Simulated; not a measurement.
The system is MgCu2.

```
Cu Mg
1.0
     0.00000    3.51050    3.51050
     3.51050    0.00000    3.51050
     3.51050    3.51050    0.00000
Cu Mg
4 2
Direct
  0.12500 0.62500 0.12500
  0.12500 0.12500 0.62500
  0.62500 0.12500 0.12500
  0.12500 0.12500 0.12500
  0.75000 0.75000 0.75000
  0.50000 0.50000 0.50000
```

```yaml
Program: an electronic-structure code
Task: single point
Functional: PBE
Potentials_or_basis: built-in PAW
Cutoff: "420 eV (not typed: the program's choice for these potentials)"
k_mesh: 7 × 7 × 7
Occupations: fermi-dirac, width 0.05 eV
Spin: no spin polarisation
```

On this cell: pressure 1.1 GPa; largest force zero by symmetry; band gap on the k mesh none (metal or under the smearing width).

The same run follows on a disturbed copy (atoms moved at random, drawn with an rms of 0.05 Å):

```
Cu Mg
1.0
     0.00000    3.51050    3.51050
     3.51050    0.00000    3.51050
     3.51050    3.51050    0.00000
Cu Mg
4 2
Cartesian
  2.6041 0.8728 2.6682
  2.6064 2.6891 0.8772
  0.8685 2.6563 2.6286
  0.8808 0.8205 0.8715
  5.2569 5.3186 5.2552
  3.5519 3.4575 3.5059
```

Question: What does the disturbed cell give?

Answer: The energy (extrapolated to zero smearing) moves by +9.3 meV/atom; pressure 1.4 GPa; largest force 0.582 eV/Å; band gap on the k mesh none (metal or under the smearing width).

Forces on the atoms (eV/Å):
```
Cu  -0.001  0.270 -0.351
Cu  -0.097 -0.524  0.204
Cu   0.033 -0.242 -0.143
Cu   0.219  0.498  0.207
Mg   0.053 -0.257  0.048
Mg  -0.206  0.255  0.036
```

Stress tensor (GPa, compression positive):
```
 1.36  0.02 -0.28
 0.02  1.39  0.07
-0.28  0.07  1.44
```

Of two timed runs behind this (PBE single point; inputs of 6 atoms), the shorter took 3.1 s of wall time and the longer 71 s, on 2 threads of Arm Neoverse V1. Launch command: `dft run input.yaml --threads 2 --pin off --max-ram 5120MiB --backend cpu --events-out ev --progress --plain --runs-dir out`. The hosts were shared, so the times are rough. The program was a development build.
